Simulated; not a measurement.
Runs of the program on CoO. Symmetry: R-3m, No. 166, trigonal system. The conventional cell has a = 3.011 Å, b = 3.011 Å, c = 7.320 Å, α = 90.00°, β = 90.00°, γ = 120.00°. Co (site symmetry -3m) is surrounded by 6 O at 2.12 Å. O (site symmetry -3m) has 6 Co at 2.12 Å as nearest neighbours. The cell is a database's computed one.

```csv
level,potentials or basis,cell,cutoff (eV),basis error allowed,pressure (GPa),moment (μB)
PBEsol,"all-electron LAPW, inner shells corrected to Dirac's equation",as given,362,0.001 eV/atom,-9.2,2.94
r2SCAN,"all-electron LAPW, scalar-relativistic",as given,363,0.001 eV/atom,0.3,(a)
PBEsol,"all-electron LAPW, scalar-relativistic",as given,362,0.001 eV/atom,-9.2,2.94
PBEsol,"all-electron LAPW, scalar-relativistic",strain_shear_xy = 0,362,0.001 eV/atom,-9.2,2.94
PBEsol,"all-electron LAPW, non-relativistic",as given,363,0.001 eV/atom,(b),2.91
PBEsol,all-electron PAW datasets made for the crystal,as given,400,-,-9.2,2.94
LDA,"all-electron LAPW, scalar-relativistic",as given,362,0.001 eV/atom,-17.9,2.85
```

Alike in all rows: task band structure; spin collinear, ferromagnetic start; k mesh 11 × 11 × 11; smearing fermi-dirac 0.05 eV.

Q: Fill in the values left out.

A: (a) 3.00; (b) -8.3.

Caveats: a cell with one magnetic atom can't hold antiferromagnetic order, which such compounds often take.

The runs don't all hold the same shells in valence.

Runs at the PBE level aren't shown here.

Wall-clock times with 2 atoms in the input: LDA band structure, 27 s; PBEsol band structure (5 runs), 27 to 34 s each; r2SCAN band structure, 56 s. They ran on 2 threads of Arm Neoverse V1 or Arm Neoverse V2. The times give a sense of scale, and aren't a controlled comparison. The hosts were shared, so the times are rough. The program was a development build.
